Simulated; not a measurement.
SnO:

```
Sn O
1.0
     3.81370    0.00000    0.00000
     0.00000    3.81370    0.00000
     0.00000    0.00000    4.88691
Sn O
2 2
Cartesian
  1.9068 0.0000 3.7367
  0.0000 1.9068 1.1503
  0.0000 0.0000 0.0000
  1.9068 1.9068 0.0000
```

The cell is a database's computed one.

Base run:

- Program: an electronic-structure code
- Functional: PBE
- Potentials or basis: all-electron LAPW, scalar-relativistic
- Cutoff: 318 eV
- Density cutoff: 1274 eV
- Basis error allowed: 0.002 eV/atom
- k mesh: 7 × 7 × 6
- Occupations: fermi-dirac, width 0.05 eV
- Spin: no spin polarisation

Its results: band gap on the k mesh 0.37 eV, indirect (least direct gap 2.08 eV); pressure 3.6 GPa; largest force 0.367 eV/Å.

After a change of settings the same cell gave: band gap on the k mesh 0.50 eV, indirect (least direct gap 2.41 eV); pressure -0.4 GPa; largest force 0.131 eV/Å. Which change was it?
A. functional from PBE to r2SCAN
B. functional from PBE to LDA
C. basis error allowed from 0.002 eV/atom to 0.001 eV/atom
D. potentials or basis from all-electron LAPW, scalar-relativistic to all-electron PAW datasets made for the crystal

A.

r2SCAN gives the wider gap, since meta-GGAs in the generalised Kohn-Sham scheme recover part of the derivative discontinuity.

Caveats: spin-orbit coupling is left out, which moves the levels of the heavy elements; the mesh misses the band edges, which the band path finds closer together.

Not every run made on this cell is shown here.

Time and hardware: 8 timed runs behind this (inputs of 4 atoms) took 10 to 63 s of wall time each (median 21 s), on 2 threads of various Arm Neoverse and Intel Xeon processors. Of these: PBE single point (2 runs), 11 to 17 s each; LDA band structure, 22 s; PBE band structure, 23 s; r2SCAN band structure, 25 s. The times give a sense of scale, and aren't a controlled comparison. The hosts were shared with other jobs. The program was a development build.
